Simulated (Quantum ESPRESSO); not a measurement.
## VS2 under changes of volume

One of the cells (18.310 Å³/atom); the others are scaled copies at fixed shape and fractional positions:

```xyz
3
Lattice="3.2697 0.0000 0.0000 -1.6348 2.8316 0.0000 0.0000 0.0000 5.9331" Properties=species:S:1:pos:R:3 pbc="T T T"
V     0.0000    0.0000    0.0000
S     0.0000    1.8877    1.4202
S     1.6348    0.9439    4.5128
```

The cell is a database's computed one.

```yaml
Program: Quantum ESPRESSO 7.5
Functional: PBE
Potentials_or_basis: SSSP 1.3 efficiency PBE
Cutoff: 748 eV
Density_cutoff: 5987 eV
k_mesh: 9 × 9 × 5
Occupations: fermi-dirac, width 0.05 eV
Spin: collinear spin, ferromagnetic start
Starting_moments: "[2.0, 0.0, 0.0] μB"
```

| volume (Å³/atom) | energy over the lowest point (meV/atom) | pressure (GPa) | moment (μB per cell) | largest force (eV/Å) |
| --- | --- | --- | --- | --- |
| 17.212 | 16.48 | 5.8 | 0.50 | 0.978 |
| 17.578 | 5.89 | 3.3 | 0.58 | 0.685 |
| 17.944 | 0.59 | 1.2 | 0.65 | 0.411 |
| 18.310 | 0.00 | -0.8 | 0.71 | 0.153 |
| 18.677 | 3.74 | -2.6 | 0.75 | 0.088 |
| 19.043 | ? | ? | ? | ? |
| 19.409 | 22.61 | -5.6 | 0.83 | 0.522 |

Question: What does the run at 19.043 Å³/atom give?

Answer: Energy over the lowest point 11.42 meV/atom; pressure -4.2 GPa; moment 0.79 μB per cell; largest force 0.312 eV/Å.

Worked out: A Birch-Murnaghan fit of order 3 (a polynomial in V^(-2/3)) to the other rows has its minimum at 18.17 Å³/atom with B0 = V·E''(V) = 97 GPa and B' = 3.8 at fixed shape and positions, which overstates the stiffness. It gives 11.40 meV/atom at 19.043 Å³/atom, against the run's 11.42, and -dE/dV = -4.2 GPa, against -4.2. A parabola through the other rows of the moment, of slope 0.0979 μB per Å³/atom there, gives 0.80 μB, against the run's 0.79.

Energies are extrapolated to zero smearing.

Caveats: this functional lacks dispersion, which binds the layers, so the pressure and a relaxed spacing across them are unreliable.

Run times: 7 timed runs behind this (PBE single point; inputs of 3 atoms) needed 2.1 to 2.3 min of wall time each (median 2.2 min), on 2 threads of Intel Xeon 6975P-C (Granite Rapids). Launch command: `OMP_NUM_THREADS=2 pw.x -in pw.in > pw.out`. The hosts were shared, so the times are rough.
